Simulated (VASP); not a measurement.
Write the native input for VASP 6.6.1 that does the following.

* Task: single point
* Functional: PBE
* Potentials or basis: VASP PAW PBE potentials, release 64 (Pt, Ge_d)
* Cutoff: 520 eV
* k mesh: 2 × 2 × 3
* Occupations: gaussian, width 0.1 eV
* Spin: no spin polarisation
* Dipole correction: no
* Further INCAR settings: LREAL = Auto; ALGO = Fast; EDIFF = 1e-06; NBANDS = 162

The structure of Ge15Pt8 (a cell with a defect) lies in POSCAR:

```
Ge15Pt8
1.0
    6.1653940000      0.0000000000      0.0000000000
    0.0000000000     11.4990520000      0.0000000000
    0.0000000000      0.0000000000      5.7982760000
Pt Ge
8 15
Direct
   -0.0059306834     -0.0007789338     -0.0052131013
    0.4979620118      0.2511969682      0.2494586322
   -0.0058974333     -0.0007598018      0.5039384120
    0.4977015256      0.2534441970      0.7493961998
    0.0007178779      0.5038885814      0.0013317752
    0.4894134908      0.7537991828      0.2494450074
    0.0007037669      0.5039185839      0.4975139162
    0.5118779108      0.7509306854      0.7495114065
    0.6214048932      0.0816522092     -0.0034843115
    0.3717567766      0.4219387824     -0.0025800773
    0.1258412682      0.1654069396      0.2493539459
    0.8728639240      0.3348796057      0.2494453524
    0.6214005139      0.0815827253      0.5023415581
    0.3717705632      0.4220094839      0.5014869937
    0.1249861728      0.1691197674      0.7493655011
    0.8715794968      0.3366810586      0.7493824026
    0.6318488324      0.5877550602      0.0024924650
    0.3647917716      0.9161430003     -0.0068946356
    0.1197109220      0.6728825994      0.2493415284
    0.8588743882      0.8360507457      0.2493349747
    0.6318814337      0.5878133258      0.4964846447
    0.3647747411      0.9160882132      0.5059039963
   -0.0645520789      0.7910922570      0.7493637764
```

These files were run (other wordings do the same):

INCAR

```
  ALGO = Fast
  EDIFF = 1E-6
  ENCUT = 520
  GGA = PE
  ISIF = 2
  ISMEAR = 0
  LASPH = T
  LCHARG = F
  LREAL = Auto
  LWAVE = F
  NBANDS = 162
  NELM = 80
  PREC = Accurate
  SIGMA = 0.1
```

KPOINTS

```
k-points
0
Gamma
  2 2 3
```

Potentials or basis: VASP PAW PBE potentials, release 64 (Pt, Ge_d).

The run is started by

```sh
$ cat potpaw_PBE.64/Pt/POTCAR potpaw_PBE.64/Ge_d/POTCAR > POTCAR
$ mpirun -np 1 vasp_std > vasp.out
```

Results of the run:

* Pressure: 4.4 GPa
* Largest force: 0.010 eV/Å
* Band gap on the k mesh: none (metal or under the smearing width)

Caveat: the k mesh is coarse (spacing up to 0.51 Å⁻¹), so the values aren't converged.

It took 19 min on 1 thread of Intel(R) Xeon(R) Platinum 8488C (Sapphire Rapids), with other jobs on the host, peak memory 0.67 GiB.
